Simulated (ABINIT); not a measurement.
Runs of ABINIT 10.8.3 (patched build) on MgSe. It takes space group Fm-3m (No. 225, cubic). The conventional cell has a = 5.451 Å, b = 5.451 Å, c = 5.451 Å, α = 90.00°, β = 90.00°, γ = 90.00°. Around Se (site symmetry m-3m) lie 6 Mg at 2.73 Å. Around Mg (site symmetry m-3m) lie 6 Se at 2.73 Å. 

```tsv
task	level	potentials or basis	k mesh	cutoff (eV)	smearing	fine-grid cutoff	most SCF steps	gap on the mesh (eV)	pressure (GPa)	V0 of scaled cells (Å³/atom)	B0 (GPa)
single point	PBE	SG15 NC PBE v1.2	6 × 6 × 6	871	fixed	-	-	1.79	(b)	-	-
equation of state	LDA	JTH PAW LDA v2.0	8 × 8 × 8	517	fermi-dirac 0.05 eV	1034.03 eV	-	-	-	19.64	71
equation of state	PBE	JTH PAW PBE v2.0	8 × 8 × 8	517	fermi-dirac 0.05 eV	1034.03 eV	-	-	-	(a)	61
single point	PBE0	SG15 NC PBE v1.2	6 × 6 × 6	871	fixed	-	60	3.30	0.7	-	-
band structure	LDA	JTH PAW LDA v2.0	8 × 8 × 8	517	fermi-dirac 0.05 eV	1034.03 eV	-	1.65	-2.2	-	-
```

Alike in all rows: no spin polarisation; cell as given.

Question: Fill in the values left out.

Answer: (a) 20.91; (b) 1.9.

Caveats: pressures at fixed basis lie under the slope of the energies (some runs); the potentials were made for another functional, which shifts forces and pressure (some runs).

A k mesh can miss the band edges, and the runs leave out spin-orbit coupling on Se.

Not every run made on this cell is shown here.

Wall time of the runs with 2 atoms in the input: PBE single point, 2 s on 8 MPI ranks; LDA band structure, 32 s on one thread; LDA equation of state, 52 s on one thread; PBE equation of state, 77 s on one thread; PBE0 single point, 21 min on 8 MPI ranks. They ran on various Arm Neoverse and Intel Xeon processors. The times give a sense of scale, and aren't a controlled comparison. The hosts were shared with other jobs.
